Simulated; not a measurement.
Wanted: the native input for a run.

- Task: band structure
- Functional: r2SCAN
- Potentials or basis: all-electron LAPW, scalar-relativistic
- Cutoff: 339 eV (chosen from the basis error)
- Basis error allowed: 0.001 eV/atom
- k mesh: 13 × 13 × 13
- Occupations: fermi-dirac, width 0.05 eV
- Spin: collinear spin, ferromagnetic start
- Starting moments: [1.0] μB

The system is Ni.

```xyz
1
Lattice="-1.3837 1.3837 1.3837 1.3837 -1.3837 1.3837 1.3837 1.3837 -1.3837" Properties=species:S:1:pos:R:3 pbc="T T T"
Ni    0.0000    0.0000    0.0000
```

This isn't the form of Ni at room conditions, which is fcc.

One way to write it, as run:

input.yaml

```yaml
crystal:
  lattice:
    - [-1.38371547, 1.38371547, 1.38371547]
    - [1.38371547, -1.38371547, 1.38371547]
    - [1.38371547, 1.38371547, -1.38371547]
  atoms:
    - { symbol: Ni, position: [0.0, 0.0, 0.0], spin: 1.0 }
kpoints:
  mp_grid: { grid: [13, 13, 13] }
  band_path:
    path:
      - [0.0, 0.0, 0.0]
      - [0.5, -0.5, 0.5]
      - [0.0, 0.0, 0.5]
      - [0.0, 0.0, 0.0]
      - [0.25, 0.25, 0.25]
      - [0.5, -0.5, 0.5]
    npoints: 10
scf:
  occupations: { method: fermi_dirac, width: 0.05 }
hamiltonian:
  xc: r2scan
  pseudopotentials: { kind: all_electron, lapw: { basis_error: 0.001 } }
magnetization:
  spin_polarized: true
output:
  forces: true
  stress: true
  eigenvalues: true
```

Potentials or basis: all-electron LAPW, scalar-relativistic.

Command:

```console
$ dft run input.yaml --threads 2 --pin off --max-ram 6144MiB --backend cpu --events-out ev --progress --plain --runs-dir out
```

It gave:

The pressure is -0.3 GPa, the band gap along the path is none (metal or under the smearing width) and the net moment is 0.65 μB per cell. The absolute moment is 0.78 μB per cell and the site moments are Ni +0.69 μB.

Run time: 16 s on 2 threads of Arm Neoverse V2 (shared host), peak memory 0.39 GiB.
